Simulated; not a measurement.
ScGa3:

```xyz
4
Lattice="4.0950 0.0000 0.0000 0.0000 4.0950 0.0000 0.0000 0.0000 4.0950" Properties=species:S:1:pos:R:3 pbc="T T T"
Ga    2.0475    2.0475    0.0000
Ga    2.0475    0.0000    2.0475
Ga    0.0000    2.0475    2.0475
Sc    0.0000    0.0000    0.0000
```

| Property | Result |
| --- | --- |
| Program | unnamed code |
| Task | relaxation of cell and atoms |
| Functional | BLYP |
| Potentials or basis | built-in PAW |
| Cutoff | 420 eV (not typed: the program's choice for these potentials) |
| k mesh | 7 × 7 × 7 |
| Occupations | fermi-dirac, width 0.05 eV |
| Spin | no spin polarisation |

At the start: volume 17.17 Å³/atom.

Problem. Where does the relaxation end?

Solution. It ends after 5 steps and the volume is 18.88 Å³/atom (+10.0 %); space group Pm-3m (No. 221, to 0.05 Å).

The path:
```tsv
step	energy change (eV)	largest force (eV/Å)	volume (Å³)
1	0.0000	0.0000	68.67
2	-0.1170	0.0000	78.03
3	-0.1318	0.0000	75.83
4	-0.1321	0.0000	75.52
5	-0.1337	0.0000	75.52
```

Final structure:
```yaml
crystal:
  lattice:
    - [4.22685, 0.00000, 0.00000]
    - [0.00000, 4.22685, 0.00000]
    - [0.00000, 0.00000, 4.22685]
  atoms:
    - { symbol: Ga, position: [0.50000, 0.50000, 0.00000] }
    - { symbol: Ga, position: [0.50000, 0.00000, 0.50000] }
    - { symbol: Ga, position: [0.00000, 0.50000, 0.50000] }
    - { symbol: Sc, position: [0.00000, 0.00000, 0.00000] }
```

Caveat: the plane-wave basis is chosen anew once the cell has moved, so the energies of steps on either side of that aren't comparable; the PAW data sets come from PBE, with cores solved anew for the run's functional, which leaves a small shift of forces and pressure.

Cost: the BLYP cell relaxation behind this (4 atoms in its input) took 3.9 s on 2 threads of AMD EPYC 9R45 (Zen 5), with a peak memory of 0.45 GiB. Launch command: `dft run input.yaml --threads 2 --pin off --max-ram 5632MiB --backend cpu --events-out ev --progress --plain --runs-dir out`. The host was shared, and the program was a development build.
